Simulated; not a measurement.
Ti2Co:

```
Co Ti
1.0
     0.00000    3.36500    3.36500
     3.36500    0.00000    3.36500
     3.36500    3.36500    0.00000
Co Ti
2 4
Cartesian
  5.0475 5.0475 5.0475
  3.3650 3.3650 3.3650
  2.5238 0.8413 2.5238
  2.5238 2.5238 0.8413
  0.8413 2.5238 2.5238
  0.8413 0.8413 0.8413
```

Base run:

```yaml
Program: an electronic-structure code
Functional: PBEsol
Potentials_or_basis: built-in PAW
Cutoff: "420 eV (not typed: the program's choice for these potentials)"
k_mesh: 6 × 6 × 6
Occupations: fermi-dirac, width 0.05 eV
Spin: collinear spin, ferromagnetic start
Starting_moments: "[3.0, 3.0, 1.5, 1.5, 1.5, 1.5] μB"
Fixed_moment: 12 μB
```

Its results: pressure 39.2 GPa; site moments Co +2.21; Ti +1.30 μB.

Problem. The run is repeated on the same cell with these changes: fixed moment from 12 μB to 6 μB; moments at the start from [3.0, 3.0, 1.5, 1.5, 1.5, 1.5] to [1.5, 1.5, 0.75, 0.75, 0.75, 0.75]. What comes out?

Solution. Pressure 22.5 GPa; site moments Co +1.52; Ti +0.58 μB.

Caveats: the total moment is fixed, so each spin has its own Fermi level; the PAW data sets come from PBE, with cores solved anew for the run's functional, which leaves a small shift of forces and pressure; the thresholds are loose for stress; the pressure on the cell as given is tens of GPa (some runs).

Cost: of two timed runs behind this (PBEsol single point; inputs of 6 atoms), the shorter needed 6.5 s of wall time and the longer 7.4 s, on 2 threads of Arm Neoverse V1. Launch command: `dft run input.yaml --threads 2 --pin off --max-ram 5632MiB --backend cpu --events-out ev --progress --plain --runs-dir out`. The hosts were shared with other jobs. The program was a development build.
